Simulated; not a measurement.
# HfCo₂ (Fd-3m): electronic heat capacity from the density of states

These are results of DFT PBE, scalar-relativistic, plane waves, PAW, not measurements.

Plane waves to 420 eV, a k mesh through Γ of 10×10×10 on the computed 6-atom cell and Gaussian smearing (0.10 eV); collinear spin from starting moments -0.13 -0.13 0.81 0.81 0.81 0.81 μB.

Relaxed cell: Fd-3m, a = 6.884 Å, b = 6.884 Å, c = 6.884 Å, α = 90.00°, β = 90.00°, γ = 90.00°, 6 atoms in the primitive cell. Whether it is the stable form of this composition wasn't checked.

The density of states at the Fermi level is 8.923 states/eV in the cell of 6 atoms (2 formula units; both spins, tetrahedra on a 15×15×15 mesh). The run ends with a moment of 2.45 μB a cell (largest on a site 0.73 μB), and the figure is for this state; a paramagnetic sample can have a quite different one. Another magnetic order, if the compound takes it, can change N(E_F) and the shape of the cell a good deal.

Problem. What Sommerfeld coefficient does this give?

Solution. Per formula unit N(E_F) = 4.462 states/eV. γ = (π²/3) k_B² N(E_F) N_A = 2.357 mJ/(mol K²) per state/eV, so γ = 10.5 mJ/(mol K²), a mole of formula units. This is the bare band result: a measured γ of the same phase and magnetic order is as a rule larger by a factor 1 + λ from phonons and spin fluctuations. N(E_F) at one energy is sensitive to the mesh where the density of states has sharp peaks.

Spin-orbit coupling is left out, which matters for the bands of heavy elements.

Only this magnetic start was tried.

Cost: 1 run of about 1.7 core-minutes, on Intel Xeon 6975P-C (Granite Rapids) (shared hosts).